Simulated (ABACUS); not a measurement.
The system is ZrSeS.

```
Zr Se S
1.0
     3.75002    0.00000    0.00000
    -1.87501    3.24762    0.00000
     0.00000    0.00000    6.23482
Zr Se S
1 1 1
Direct
  0.00000 0.00000 0.01251
  0.66667 0.33333 0.75338
  0.33333 0.66667 0.23411
```

The cell comes from a database or a generator and needn't be the stable form of this composition.

- Program: ABACUS 3.10.1
- Task: single point
- Functional: PBEsol
- Potentials or basis: PseudoDojo NC SR 0.4.1 PBEsol standard
- Cutoff: 1184 eV
- Density cutoff: 4735 eV
- Basis: plane waves
- k mesh: 8 × 8 × 5
- Occupations: fermi-dirac, width 0.05 eV
- Spin: no spin polarisation

On this cell: pressure -2.4 GPa; largest force 0.164 eV/Å; band gap on the k mesh 0.64 eV, indirect (least direct gap 1.22 eV).

The same run follows on a disturbed copy (atoms moved at random, drawn with an rms of 0.05 Å):

```
Zr Se S
1.0
     3.75002    0.00000    0.00000
    -1.87501    3.24762    0.00000
     0.00000    0.00000    6.23482
Zr Se S
1 1 1
Direct
  0.99001 0.97891 0.01503
  0.66344 0.33596 0.75687
  0.34047 0.66314 0.23098
```

Question: What changes?

Answer: The energy moves by +3.5 meV/atom; pressure -1.3 GPa; largest force 0.284 eV/Å; band gap on the k mesh 0.67 eV, indirect (least direct gap 1.23 eV).

Forces in eV/Å, atoms in the order of the input:
```
Zr   0.091  0.211 -0.084
Se   0.133 -0.137 -0.074
S   -0.224 -0.075  0.158
```

Stress tensor (GPa, compression positive):
```
-1.99  0.40 -1.08
 0.40 -2.07  0.24
-1.08  0.24  0.13
```

Caveats: an odd mesh through Γ misses points on the zone boundary, where band edges often lie; this functional lacks dispersion, which binds the layers, so the pressure and a relaxed spacing across them are unreliable (some runs).

Timing: of two timed runs behind this (PBEsol single point; inputs of 3 atoms), the shorter took 26 s of wall time and the longer 87 s, on 4 MPI ranks of Intel Xeon 6975P-C (Granite Rapids). Launch command: `OMP_NUM_THREADS=1 mpirun -np 4 abacus > log`. The hosts were shared with other jobs, which can slow a run.
